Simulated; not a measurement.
Crystal: HfSeS.

```xyz
3
Lattice="3.7020 0.0000 0.0000 -1.8510 3.2061 0.0000 0.0000 0.0000 6.2832" Properties=species:S:1:pos:R:3 pbc="T T T"
Hf    0.0000    0.0000    6.2085
Se    0.0000    2.1374    1.5236
S     1.8510    1.0687    4.8342
```

The cell comes from a database or a generator and needn't be the stable form of this composition.

```yaml
Program: an electronic-structure code
Task: single point
Functional: PBE
Potentials_or_basis: built-in PAW
Cutoff: "420 eV (not typed: the program's choice for these potentials)"
k_mesh: 8 × 8 × 5
Occupations: fermi-dirac, width 0.05 eV
Spin: no spin polarisation
```

On this cell: pressure 1.8 GPa; largest force 0.312 eV/Å; band gap on the k mesh 0.80 eV, indirect (least direct gap 1.62 eV).

The same run follows on a disturbed copy (atoms moved at random, drawn with an rms of 0.05 Å):

```
Hf Se S
1.0
     3.70204    0.00000    0.00000
    -1.85102    3.20606    0.00000
     0.00000    0.00000    6.28316
Hf Se S
1 1 1
Direct
  0.00056 0.00069 0.98486
  0.34013 0.67782 0.24726
  0.68580 0.34842 0.76137
```

Question: What changes?

Answer: The energy moves by +1.2 meV/atom; pressure -0.1 GPa; largest force 0.252 eV/Å; band gap on the k mesh 0.65 eV, indirect (least direct gap 1.57 eV).

Forces in eV/Å, atoms in the order of the input:
```
Hf   0.073  0.125  0.116
Se   0.091  0.007 -0.235
S   -0.163 -0.132  0.119
```

Stress tensor (GPa, compression positive):
```
-0.21 -0.27  0.80
-0.27  0.18  0.42
 0.80  0.42 -0.28
```

Caveats: odd divisions of the mesh miss points on the zone boundary, where band edges often lie, so the gap on the mesh can be too wide; spin-orbit coupling is left out, which moves the levels of the heavy elements; this functional lacks dispersion, which binds the layers, so the pressure and a relaxed spacing across them are unreliable (some runs).

A k mesh can miss the band edges.

Run times: of two timed runs behind this (PBE single point; inputs of 3 atoms), the shorter took 2.1 s of wall time and the longer 7.3 s, on 2 threads of Intel Xeon 6975P-C (Granite Rapids). Launch command: `dft run input.yaml --threads 2 --pin off --max-ram 5120MiB --backend cpu --events-out ev --progress --plain --runs-dir out`. The hosts were shared, so the times are rough. The program was a development build.
